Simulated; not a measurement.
## O vacancy in WO3

All numbers below come from DFT PBE+U, scalar-relativistic, plane waves, PAW. Settings: 420 eV cutoff, 2×2×2 k-mesh, shifted by half a step, Gaussian smearing of 0.01 eV, no spin polarisation, U_eff W 6.2 eV on d shells.

Host crystal, relaxed:

```cif
data_structure
_symmetry_space_group_name_H-M 'P 1'
_symmetry_Int_Tables_number 1
_cell_length_a 7.4435
_cell_length_b 7.4435
_cell_length_c 3.8273
_cell_angle_alpha 90.000
_cell_angle_beta 90.000
_cell_angle_gamma 120.000
_cell_volume 183.64
loop_
_atom_site_label
_atom_site_type_symbol
_atom_site_fract_x
_atom_site_fract_y
_atom_site_fract_z
_atom_site_occupancy
W1 W 0.50000 0.50000 0.00000 1
W2 W 0.00000 0.50000 0.00000 1
W3 W 0.50000 0.00000 0.00000 1
O1 O 0.21424 0.42849 0.00000 1
O2 O 0.57151 0.78576 0.00000 1
O3 O 0.78576 0.57151 0.00000 1
O4 O 0.78576 0.21424 0.00000 1
O5 O 0.00000 0.50000 0.50000 1
O6 O 0.50000 0.00000 0.50000 1
O7 O 0.50000 0.50000 0.50000 1
O8 O 0.21424 0.78576 0.00000 1
O9 O 0.42849 0.21424 0.00000 1
```

Supercell of 36 atoms, rows in host cell vectors: -1 0 -1; 1 1 -1; 0 -1 -1. Atoms relax at the host's cell, keeping the symmetry that the supercell leaves at the site. The cell is small, so energies carry finite-size errors of tenths of an eV. The host's Kohn–Sham gap is 1.11 eV.

Spin-orbit coupling is left out, which matters for the bands and energies of heavy elements.

Defect: O vacancy, charge 0.

Command:

```bash
dft run input.yaml --threads 4 --pin off --max-ram 10240MiB --backend cpu --events-out ev --progress --plain --runs-dir out
```

The input:

```yaml
crystal:
  lattice:
    - [-7.4434686775, 0.0, -3.8272518368]
    - [3.7217343388, 6.446232967, -3.8272518368]
    - [3.7217343388, -6.446232967, -3.8272518368]
  atoms:
    - { symbol: W, position: [0.1666666667, 0.6666666667, 0.1666666667] }
    - { symbol: W, position: [0.8333333333, 0.3333333333, 0.8333333333] }
    - { symbol: W, position: [0.5, 0.0, 0.5] }
    - { symbol: W, position: [0.8333333333, 0.8333333333, 0.3333333333] }
    - { symbol: W, position: [0.5, 0.5, 0.0] }
    - { symbol: W, position: [0.1666666667, 0.1666666667, 0.6666666667] }
    - { symbol: W, position: [0.6666666667, 0.1666666667, 0.1666666667] }
    - { symbol: W, position: [0.3333333333, 0.8333333333, 0.8333333333] }
    - { symbol: W, position: [1.0, 0.5, 0.5] }
    - { symbol: O, position: [0.3333333333, 0.5475779807, 0.1190886859] }
    - { symbol: O, position: [1.0, 0.2142446474, 0.7857553526] }
    - { symbol: O, position: [0.5475779807, 0.1190886859, 0.3333333333] }
    - { symbol: O, position: [0.2142446474, 0.7857553526, 0.0] }
    - { symbol: O, position: [0.8809113141, 0.4524220193, 0.6666666667] }
    - { symbol: O, position: [0.3333333333, 0.1190886859, 0.5475779807] }
    - { symbol: O, position: [0.0, 0.7857553526, 0.2142446474] }
    - { symbol: O, position: [0.6666666667, 0.4524220193, 0.8809113141] }
    - { symbol: O, position: [0.8809113141, 0.6666666667, 0.4524220193] }
    - { symbol: O, position: [0.5475779807, 0.3333333333, 0.1190886859] }
    - { symbol: O, position: [0.2142446474, 0.0, 0.7857553526] }
    - { symbol: O, position: [1.0, 0.0, 0.5] }
    - { symbol: O, position: [0.6666666667, 0.6666666667, 0.1666666667] }
    - { symbol: O, position: [0.3333333333, 0.3333333333, 0.8333333333] }
    - { symbol: O, position: [0.5, 0.0, 1.0] }
    - { symbol: O, position: [0.1666666667, 0.6666666667, 0.6666666667] }
    - { symbol: O, position: [0.8333333333, 0.3333333333, 0.3333333333] }
    - { symbol: O, position: [0.3333333333, 0.8333333333, 0.3333333333] }
    - { symbol: O, position: [1.0, 0.5, 0.0] }
    - { symbol: O, position: [0.6666666667, 0.1666666667, 0.6666666667] }
    - { symbol: O, position: [0.4524220193, 0.6666666667, 0.8809113141] }
    - { symbol: O, position: [0.1190886859, 0.3333333333, 0.5475779807] }
    - { symbol: O, position: [0.7857553526, 0.0, 0.2142446474] }
    - { symbol: O, position: [0.4524220193, 0.8809113141, 0.6666666667] }
    - { symbol: O, position: [0.1190886859, 0.5475779807, 0.3333333333] }
    - { symbol: O, position: [0.7857553526, 0.2142446474, 0.0] }
  host:
    lattice:
      - [7.4434686775, 0.0, 0.0]
      - [-3.7217343388, 6.446232967, 0.0]
      - [0.0, 0.0, 3.8272518368]
    atoms:
      - { symbol: W, position: [0.5, 0.5, 0.0] }
      - { symbol: W, position: [0.0, 0.5, 0.0] }
      - { symbol: W, position: [0.5, 0.0, 0.0] }
      - { symbol: O, position: [0.2142446474, 0.4284892948, 0.0] }
      - { symbol: O, position: [0.5715107052, 0.7857553526, 0.0] }
      - { symbol: O, position: [0.7857553526, 0.5715107052, 0.0] }
      - { symbol: O, position: [0.7857553526, 0.2142446474, 0.0] }
      - { symbol: O, position: [0.0, 0.5, 0.5] }
      - { symbol: O, position: [0.5, 0.0, 0.5] }
      - { symbol: O, position: [0.5, 0.5, 0.5] }
      - { symbol: O, position: [0.2142446474, 0.7857553526, 0.0] }
      - { symbol: O, position: [0.4284892948, 0.2142446474, 0.0] }
basis:
  ecutwfc: 420
  xc_grid: 2
kpoints:
  mp_grid: { grid: [2, 2, 2], shift: [0.5, 0.5, 0.5] }
hamiltonian:
  xc: pbe
  hubbard: { sites: [{ species: W, l: d, u_eff: 6.2 }] }
scf:
  occupations: { method: gaussian, width: 0.01 }
output:
  forces: true
  stress: false
  eigenvalues: true
  charged_corrections: { defect_position: [0.66666667, 0.88091131, 0.45242202] }
  write_density: true
  write_potential: true
  elf: true
  volumetric_format: npy
relax:
  adjacent_minimum: "off"
  f_tol: 0.025
  max_steps: 45
```

From the output:

```
Warning: RAYON_NUM_THREADS=4 ignored (pool sized by the plan → 4); use --threads N
Crystal: 35 atoms, lattice volume = 550.921 Å³
Basis set: ecut = 420 eV, 10735 PW (Γ), exchange–correlation on 120×120×120 points (8 copies of the dense FFT grid, shifted against one another)
Bands: 176, of which v1, the nominal top of the filled ones, is band 141 counted from 1 (140 counted from 0)
Symmetry: 2 space group operations
Space group: C2 (ITA 5), of the structure as read, at distance tolerance 8.2e-5 Å
k-points: 3 of 8 (time reversal used)
relax step   1: F+E_penalty+E_count = -108160.01134494 eV  Δ(F+E_penalty+E_count) = +0.000e0 eV  max|allowed force component| = 4.513e0 eV/Å  Δτ_max = 0.0000 Å
relax step   2: F+E_penalty+E_count = -108161.32476979 eV  Δ(F+E_penalty+E_count) = -1.313e0 eV  max|allowed force component| = 2.025e0 eV/Å  Δτ_max = 0.1884 Å
relax step   3: F+E_penalty+E_count = -108161.85190158 eV  Δ(F+E_penalty+E_count) = -5.271e-1 eV  max|allowed force component| = 2.144e0 eV/Å  Δτ_max = 0.1634 Å
relax step   4: F+E_penalty+E_count = -108161.92540178 eV  Δ(F+E_penalty+E_count) = -7.350e-2 eV  max|allowed force component| = 1.109e0 eV/Å  Δτ_max = 0.0847 Å
relax step   5: F+E_penalty+E_count = -108161.66575875 eV  Δ(F+E_penalty+E_count) = +2.596e-1 eV  max|allowed force component| = 1.294e0 eV/Å  Δτ_max = 0.2000 Å
relax step   6: F+E_penalty+E_count = -108162.06551042 eV  Δ(F+E_penalty+E_count) = -1.401e-1 eV  max|allowed force component| = 2.885e-1 eV/Å  Δτ_max = 0.0797 Å
relax step   7: F+E_penalty+E_count = -108162.08795752 eV  Δ(F+E_penalty+E_count) = -2.245e-2 eV  max|allowed force component| = 2.033e-1 eV/Å  Δτ_max = 0.0344 Å
relax step   8: F+E_penalty+E_count = -108162.09883688 eV  Δ(F+E_penalty+E_count) = -1.088e-2 eV  max|allowed force component| = 2.893e-1 eV/Å  Δτ_max = 0.0142 Å
relax step   9: F+E_penalty+E_count = -108162.14171337 eV  Δ(F+E_penalty+E_count) = -4.288e-2 eV  max|allowed force component| = 1.884e-1 eV/Å  Δτ_max = 0.0727 Å
relax step  10: F+E_penalty+E_count = -108162.12506649 eV  Δ(F+E_penalty+E_count) = +1.665e-2 eV  max|allowed force component| = 3.457e-1 eV/Å  Δτ_max = 0.0447 Å
relax step  11: F+E_penalty+E_count = -108162.16974596 eV  Δ(F+E_penalty+E_count) = -2.803e-2 eV  max|allowed force component| = 1.069e-1 eV/Å  Δτ_max = 0.0224 Å
relax step  12: F+E_penalty+E_count = -108162.18218303 eV  Δ(F+E_penalty+E_count) = -1.244e-2 eV  max|allowed force component| = 5.911e-2 eV/Å  Δτ_max = 0.0243 Å
relax step  13: F+E_penalty+E_count = -108162.18288356 eV  Δ(F+E_penalty+E_count) = -7.005e-4 eV  max|allowed force component| = 2.035e-2 eV/Å  Δτ_max = 0.0060 Å
relax step  14: F+E_penalty+E_count = -108162.18288410 eV  Δ(F+E_penalty+E_count) = -5.352e-7 eV  max|allowed force component| = 2.034e-2 eV/Å  Δτ_max = 0.0000 Å
SCF converged after 3 iterations
Free energy (F): -108162.182884 eV
E sigma→0 (E₀):  -108162.182884 eV
Fermi energy:    6.615440 eV
```

The relaxation gained 2.17 eV in 14 steps. The run took 5.1 min on 4 threads of Arm Neoverse V2, with other jobs on the host, peak memory 1.7 GiB.